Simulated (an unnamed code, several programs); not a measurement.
SrCd2As2 (P-3m1) from a database structure, relaxed with r2SCAN in the unnamed code (plane waves, PAW): it is trigonal, P-3m1 (No. 164); conventional cell a = 4.478 Å, c = 7.448 Å, 25.87 Å³ an atom. Sr is surrounded by 6 As at 3.19 Å; Cd is surrounded by 4 As at 2.73–2.84 Å; As is surrounded by 4 Cd at 2.73–2.84 Å and 3 Sr at 3.19 Å. The cell was then scaled with its shape and fractional coordinates held, which makes it stiffer than a relaxed compression. No spin polarisation and no zero-point or thermal motion.

| V (Å³/atom) | E (meV/atom) |
| --- | --- |
| 24.315 | 18.29 |
| 25.867 | 0.00 |
| 26.643 | 3.91 |
| 27.419 | 14.80 |

(1) Pass a cubic E = c₀ + c₁u + c₂u² + c₃u³, with u = V − 26.061 Å³, through these points.

(2) Where is the minimum, and what bulk modulus follows?

(3) Predict the energy and the pressure at the withheld volume, 25.091 Å³.

Answers

(1) c₀ = 0.25, c₁ = +2.599, c₂ = 6.601, c₃ = -0.4610 (meV and Å³).

(2) dE/du = 0 at u = -0.193, so V₀ = 25.87 Å³. B = V₀ d²E/dV² = 25.87 × (2c₂ + 6c₃u) = 25.87 × 13.735 = 355 meV/Å³, and 1 meV/Å³ is 0.16022 GPa: 57 GPa. A third-order Birch-Murnaghan fit to all five points gives 25.86 Å³ and 56 GPa.

(3) With u = -0.970: E ≈ 4.36 meV and P = −dE/dV ≈ +1.84 GPa. The run gives 4.30 meV and, from its stress, +1.83 GPa.

Timing: 5 of the runs behind this (r2SCAN single point; inputs of 5 atoms) needed 8.1 to 8.7 s of wall time each (median 8.3 s), on 2 threads of Arm Neoverse V2. Launch command: `dft run input.yaml --threads 2 --pin off --max-ram 3686MiB --backend cpu --events-out ev --progress --plain --runs-dir out`. The hosts were shared, so the times are rough. The unnamed code was a development build.
